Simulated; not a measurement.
Level of theory: DFT PBEsol, scalar-relativistic, plane waves, PAW.

Cutoff 420 eV; k points 9×9×9 on the computed 4-atom cell (Γ-centred); Gaussian smearing, width 0.02 eV; no spin polarisation.

Structure with the computed forces (eV/Å) in the last three columns:

```xyz
4
Lattice="1.4847 1.0667 7.6852 -2.0031 1.0936 7.8127 -0.2358 -2.1548 7.7482" Properties=species:S:1:pos:R:3:forces:R:3 pbc="T T T" pressure_GPa=6.12
Rb    0.0000    0.0000    0.0000    0.0000    0.0000    0.0000
Sc   -0.3771    0.0027   11.6231    0.0000    0.0000    0.0000
S    -0.1401   -0.0017    5.2759    0.3780    0.1930    0.7300
S    -0.6142    0.0071   17.9703   -0.3780   -0.1930   -0.7300
```

Stress tensor (GPa, compression positive):

```
11.61  2.31  3.68
 2.31  5.07  1.95
 3.68  1.95  1.68
```

The PBEsol single point behind this (4 atoms in its input) needed 20 s (wall time) on one thread (processor not recorded). The program was a development build.
